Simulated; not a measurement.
**How far is PAW off for OsCl4?**

```
CELL_PARAMETERS angstrom
3.96450 -4.16300 0.00000
3.96450 4.16300 0.00000
0.00000 0.00000 3.56000
ATOMIC_POSITIONS crystal
Os 0.00000 0.00000 0.00000
Cl 0.81060 0.18940 0.50000
Cl 0.18940 0.81060 0.50000
Cl 0.28520 0.28520 0.00000
Cl 0.71480 0.71480 0.00000
```

Atoms are numbered in the order listed.

The cell is COD entry 4343760, as deposited and not checked against the literature; nothing was relaxed.

No spin–orbit coupling, which matters for the heavy atoms here.

All numbers are computed: DFT, PBE, PAW with the program's default frozen-core files, scalar-relativistic; DFT, PBE, all-electron PAW with datasets made for the crystal, scalar-relativistic; DFT, PBE, all-electron LAPW, scalar-relativistic.

For PAW: a Γ-centred 6×6×10 k mesh, Fermi–Dirac smearing of 0.08 eV, cutoff 420 eV, no spin polarisation. The crystal-made all-electron datasets (AE datasets) take a cutoff of 360 eV at this cell. LAPW targets a basis error of 0.5 meV/atom. The runs share mesh, smearing and spin set-up. Plane-wave (PAW) pressures include the program's estimate of the Pulay term.

Stress and pressure are positive in compression.

Levels count from the Fermi level.

| quantity | PAW | AE datasets | LAPW |
| --- | --- | --- | --- |
| pressure (GPa) | 1.40 | 1.42 | 1.43 |
| stress xx (GPa) | 2.48 | 2.50 | 2.50 |
| stress yy (GPa) | 0.72 | 0.74 | 0.74 |
| stress zz (GPa) | 1.01 | 1.03 | 1.03 |
| force on Cl2, y (eV/Å) | ? | -0.130 | -0.130 |
| force on Cl4, x (eV/Å) | 0.158 | 0.161 | 0.161 |
| highest filled level at A0 (eV) | -0.150 | -0.151 | -0.151 |
| lowest empty level at A0 (eV) | 2.443 | 2.443 | 2.443 |
| highest filled level at Y (eV) | -1.379 | -1.386 | -1.386 |
| lowest empty level at Y (eV) | 0.211 | 0.212 | 0.212 |
| highest filled level at T (eV) | -0.149 | -0.149 | -0.149 |
| lowest empty level at T (eV) | 2.443 | 2.443 | 2.443 |

Question: Fill in "PAW" for the row "force on Cl2, y (eV/Å)".

Answer: -0.135.

Time and hardware: 3 timed runs behind this (inputs of 5 atoms) took 25 s to 2.2 min of wall time each, on 2 threads (processor not recorded). The program was a development build.
